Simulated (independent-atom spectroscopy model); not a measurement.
**Ion backscattering of Ag₃Sn**

Material: Ag₃Sn, density 9.933 g/cm³ (from a cell in the Crystallography Open Database). Simulated ion backscattering from a thin film (Rutherford cross sections with L'Ecuyer screening, mean atomic weights, no energy loss or resonances); ideal resolution, and atoms about as light as the ion give no peak.

Input settings:

```yaml
task: "rbs"
elements: ["Ag", "Sn"]
counts: [3, 1]
density: 9.933   # g/cm^3
ion: "He"
ion_energy: 2.0   # MeV
scattering_angle: 150   # deg
```

Conditions: 2 MeV ⁴He ions, scattering angle 150°.

```
energy (keV)  assignment  relative intensity  kinematic factor  cross section (b/sr)
        1741          Ag               100.0            0.8706                  3.25
        1763          Sn                37.7            0.8817                  3.68
```
